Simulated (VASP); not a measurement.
Here is a VASP 6.6.1 calculation.

File POSCAR:

```
MoP2
1.0
    1.5816962839     -5.5984783355      0.0000000000
    1.5816962839      5.5984783355      0.0000000000
    0.0000000000      0.0000000000      4.9944228700
Mo P
2 4
Direct
    0.0935250400      0.9064749600      0.9990660400
    0.9064749600      0.0935250400      0.4990660400
    0.7003533300      0.2996466700      0.6957075300
    0.2996466700      0.7003533300      0.1957075300
    0.4308797000      0.5691203000      0.8802274400
    0.5691203000      0.4308797000      0.3802274400
```

The input INCAR.step1:

```
SYSTEM = MoP2
ALGO = Normal
EDIFF = 1E-6
ENCUT = 520
GGA = PE
ISIF = 2
ISMEAR = 0
LASPH = .TRUE.
LCHARG = .TRUE.
LREAL = .FALSE.
LWAVE = .TRUE.
NELM = 100
PREC = Accurate
SIGMA = 0.02
```

File INCAR.step2:

```
SYSTEM = MoP2
ALGO = Normal
EDIFF = 1E-6
ENCUT = 520
GGA = PE
ICHARG = 11
ISIF = 2
ISMEAR = 0
ISTART = 1
ISYM = -1
LASPH = .TRUE.
LCHARG = .FALSE.
LREAL = .FALSE.
LSCDM = .TRUE.
LWAVE = .FALSE.
NELM = 100
NUM_WANN = 24
PREC = Accurate
SIGMA = 0.02
```

File KPOINTS:

```
k-points
0
G
  5 5 3
  0 0 0
```

KPOINTS_OPT

```
path GXSRAZGYX1A1TY,ZT
12
line-mode
reciprocal
 0.0000000000  0.0000000000  0.0000000000  G
 0.2699547455  0.2699547455  0.0000000000  X

 0.2699547455  0.2699547455  0.0000000000  X
 0.0000000000  0.5000000000  0.0000000000  S

 0.0000000000  0.5000000000  0.0000000000  S
 0.0000000000  0.5000000000  0.5000000000  R

 0.0000000000  0.5000000000  0.5000000000  R
 0.2699547455  0.2699547455  0.5000000000  A

 0.2699547455  0.2699547455  0.5000000000  A
 0.0000000000  0.0000000000  0.5000000000  Z

 0.0000000000  0.0000000000  0.5000000000  Z
 0.0000000000  0.0000000000  0.0000000000  G

 0.0000000000  0.0000000000  0.0000000000  G
-0.5000000000  0.5000000000  0.0000000000  Y

-0.5000000000  0.5000000000  0.0000000000  Y
-0.2699547455  0.7300452545  0.0000000000  X1

-0.2699547455  0.7300452545  0.0000000000  X1
-0.2699547455  0.7300452545  0.5000000000  A1

-0.2699547455  0.7300452545  0.5000000000  A1
-0.5000000000  0.5000000000  0.5000000000  T

-0.5000000000  0.5000000000  0.5000000000  T
-0.5000000000  0.5000000000  0.0000000000  Y

 0.0000000000  0.0000000000  0.5000000000  Z
-0.5000000000  0.5000000000  0.5000000000  T
```

KPOINTS_WAN

```
path GXSRAZGYX1A1TY,ZT
12
line-mode
reciprocal
 0.0000000000  0.0000000000  0.0000000000  G
 0.2699547455  0.2699547455  0.0000000000  X

 0.2699547455  0.2699547455  0.0000000000  X
 0.0000000000  0.5000000000  0.0000000000  S

 0.0000000000  0.5000000000  0.0000000000  S
 0.0000000000  0.5000000000  0.5000000000  R

 0.0000000000  0.5000000000  0.5000000000  R
 0.2699547455  0.2699547455  0.5000000000  A

 0.2699547455  0.2699547455  0.5000000000  A
 0.0000000000  0.0000000000  0.5000000000  Z

 0.0000000000  0.0000000000  0.5000000000  Z
 0.0000000000  0.0000000000  0.0000000000  G

 0.0000000000  0.0000000000  0.0000000000  G
-0.5000000000  0.5000000000  0.0000000000  Y

-0.5000000000  0.5000000000  0.0000000000  Y
-0.2699547455  0.7300452545  0.0000000000  X1

-0.2699547455  0.7300452545  0.0000000000  X1
-0.2699547455  0.7300452545  0.5000000000  A1

-0.2699547455  0.7300452545  0.5000000000  A1
-0.5000000000  0.5000000000  0.5000000000  T

-0.5000000000  0.5000000000  0.5000000000  T
-0.5000000000  0.5000000000  0.0000000000  Y

 0.0000000000  0.0000000000  0.5000000000  Z
-0.5000000000  0.5000000000  0.5000000000  T
```

Potentials or basis: VASP PAW PBE potentials, release 64 (Mo_sv, P).

Launch:

```console
$ cat potpaw_PBE.64/Mo_sv/POTCAR potpaw_PBE.64/P/POTCAR > POTCAR
$ cp INCAR.step1 INCAR
$ mpirun -np 1 vasp_std > vasp.out
$ cp INCAR.step2 INCAR
$ mpirun -np 1 vasp_std > vasp.out
```

(1) Estimate the band gap along the path.

## Answers

(1) none (metal or under the smearing width).

Caveat: the k mesh is coarse (spacing up to 0.42 Å⁻¹), so the values aren't converged.

The VASP run behind this (6 atoms in its input) took 6.3 min of wall time on one MPI rank of Intel Xeon Platinum 8375C (Ice Lake). The host was shared with other jobs, which can slow a run.
